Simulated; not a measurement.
Structures of ScF$_{3}$: which is lowest?

Plane-wave DFT with scalar-relativistic PAW potentials, cutoff 420 eV, Γ-centred meshes chosen by cell and gap, Gaussian smearing with energies taken to zero width. Every cell was relaxed (cell and atoms) in a run of its own, within the symmetry of its start. Functional: PBE.

Relaxed structures (starts from databases or built by putting these elements on another compound's sites):
A. P6/mmm, 4 atoms in the computed cell, a = 3.856 Å, c = 4.045 Å; sites (symmetry × multiplicity) Sc 6/mmm × 1, F -6m2 × 2 + 6/mmm × 1; start: built
B. P-3m1, 4 atoms in the computed cell, a = 3.750 Å, c = 4.065 Å; sites (symmetry × multiplicity) Sc -3m. × 1, F -3m. × 1 + 3m. × 2; start: built
C. P6_3/m, 8 atoms in the computed cell, a = 5.627 Å, c = 3.321 Å; sites (symmetry × multiplicity) Sc -6.. × 2, F m.. × 6; start: built
D. Pm-3m, 4 atoms in the computed cell, a = 4.062 Å; sites (symmetry × multiplicity) Sc m-3m × 1, F 4/mm.m × 3; start: database

Task: Rank them by energy. Could pressure change the order?

Result:
| structure | group | E − E(lowest) (meV/atom) | V (Å³/atom) | gap on mesh (eV) |
| --- | --- | --- | --- | --- |
| D | Pm-3m | 0.0 | 16.76 | 6.15 |
| B | P-3m1 | 152 | 12.38 | 5.56 |
| C | P6_3/m | 156 | 11.38 | 5.98 |
| A | P6/mmm | 191 | 13.02 | 4.92 |

D is lowest, 152 meV/atom under B. C is denser by 5.38 Å³/atom, so pressure favours it: ΔE/ΔV, with ΔE in eV and 1 eV/Å³ = 160.2 GPa, gives about 4.6 GPa for equal enthalpy if both cells were rigid, a rough figure since the two compress differently. Other structures may lie lower than all of these, and vibrations aren't counted.

Timing: 4 timed runs behind this (PBE cell relaxation; inputs of 4 to 8 atoms) took 6.1 to 26 s of wall time each, on one thread of Arm Neoverse V1. Launch command: `dft run input.yaml --threads 1 --pin off --max-ram 2560MiB --backend cpu --events-out ev --progress --plain --runs-dir out`. The hosts were shared with other jobs. The program was a development build.
